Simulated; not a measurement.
SnS: convergence with cutoff

Input of the first run (cutoff 80 eV); the others differ in this setting and in those tied to it:

File input.yaml:

```yaml
crystal:
  lattice:
    - [0.0, 2.9, 2.9]
    - [2.9, 0.0, 2.9]
    - [2.9, 2.9, 0.0]
  atoms:
    - { symbol: Sn, position: [0.507172, 0.502909, 0.499691] }
    - { symbol: S, position: [-0.003728, 0.011865, -0.000681] }
kpoints:
  mp_grid: { grid: [5, 5, 5] }
scf:
  occupations: { method: fermi_dirac, width: 0.05 }
hamiltonian:
  xc: pbe
  pseudopotentials: { kind: all_electron, lapw: { basis_error: 0.001 } }
output:
  forces: true
  stress: true
  eigenvalues: true
basis:
  ecutwfc: 80
```

Potentials or basis: all-electron LAPW, scalar-relativistic.

Run with:

```console
$ dft run input.yaml --threads 1 --pin off --max-ram 3072MiB --backend cpu --events-out ev --progress --plain --runs-dir out
```

The cell isn't the ideal one: atoms moved at random, drawn with an rms of 0.05 Å.

Hardware: 1 thread of Arm Neoverse V2 (shared host).

Q: The values tried are 80 eV, 110 eV, 140 eV, 180 eV, 230 eV, 290 eV, 360 eV, 450 eV, 560 eV, loosest first. From which on does the energy stay within 1 meV/atom of the tightest run that finished?

A: From 180 eV on.

| cutoff | energy less the tightest run, at zero smearing (meV/atom) | pressure (GPa) | largest force (eV/Å) | gap on the mesh (eV) | SCF cycles | CPU time (s) | peak memory (GiB) |
| --- | --- | --- | --- | --- | --- | --- | --- |
| 80 eV | 89.25 | 1.59 | 0.005 | 1.226 | 7 | 8 | 0.25 |
| 110 eV | 13.28 | 1.13 | 0.002 | 1.217 | 7 | 9.2 | 0.26 |
| 140 eV | 2.64 | 1.08 | 0.002 | 1.217 | 7 | 12 | 0.27 |
| 180 eV | 0.35 | 1.07 | 0.002 | 1.217 | 7 | 13 | 0.29 |
| 230 eV | 0.02 | 1.06 | 0.002 | 1.217 | 7 | 18 | 0.31 |
| 290 eV | 0.01 | 1.06 | 0.002 | 1.217 | 7 | 23 | 0.36 |
| 360 eV | 0.00 | 1.06 | 0.002 | 1.217 | 7 | 34 | 0.45 |
| 450 eV | 0.00 | 1.06 | 0.002 | 1.217 | 7 | 48 | 0.57 |
| 560 eV | 0.00 | 1.06 | 0.002 | 1.217 | 7 | 80 | 0.79 |

Against the tightest run, the pressure stays within 0.1 GPa from 110 eV on; the largest force stays within 0.005 eV/Å from 80 eV on; the gap on the mesh stays within 0.01 eV from 80 eV on. The tightest run that finished is the yardstick and may itself not be fully converged.

Caveat, for the tightest run too: spin-orbit coupling is left out, which moves the levels of the heavy elements; an odd mesh through Γ misses points on the zone boundary, where band edges often lie.
